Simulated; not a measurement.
The system is HfPd.

```
Hf Pd
1.0
     3.30558    0.00000    0.00000
     0.00000    3.30558    0.00000
     0.00000    0.00000    3.30558
Hf Pd
1 1
Direct
  0.00000 0.00000 0.00000
  0.50000 0.50000 0.50000
```

The cell comes from a database or a generator and needn't be the stable form of this composition.

* Program: an electronic-structure code
* Task: relaxation of cell and atoms
* Functional: BLYP
* Potentials or basis: built-in PAW
* Cutoff: 420 eV (not typed: the program's choice for these potentials)
* k mesh: 8 × 8 × 8
* Occupations: fermi-dirac, width 0.05 eV
* Spin: no spin polarisation

At the start: volume 18.06 Å³/atom.

Task: How do energy, volume and symmetry change on relaxing?

Result: It ends after 5 steps and the volume is 19.22 Å³/atom (+6.4 %); space group Pm-3m (No. 221, to 0.05 Å).

Step by step:
```tsv
step	energy change (eV)	largest force (eV/Å)	volume (Å³)
1	0.0000	0.0000	36.12
2	-0.0659	0.0000	38.78
3	-0.0672	0.0000	38.48
4	-0.0672	0.0000	38.45
5	-0.0678	0.0000	38.45
```

Final structure:
```
Hf Pd
1.0
     3.37512    0.00000    0.00000
     0.00000    3.37512    0.00000
     0.00000    0.00000    3.37512
Hf Pd
1 1
Direct
  0.00000 0.00000 0.00000
  0.50000 0.50000 0.50000
```

Caveat: the plane-wave basis is chosen anew once the cell has moved, so the energies of steps on either side of that aren't comparable; the PAW data sets come from PBE, with cores solved anew for the run's functional, which leaves a small shift of forces and pressure.

Run time: the BLYP cell relaxation behind this (2 atoms in its input) took 2.9 s of wall time on 2 threads of AMD EPYC 9R45 (Zen 5), with a peak memory of 0.42 GiB. Launch command: `dft run input.yaml --threads 2 --pin off --max-ram 5632MiB --backend cpu --events-out ev --progress --plain --runs-dir out`. The host was shared, so the time is rough. The program was a development build.
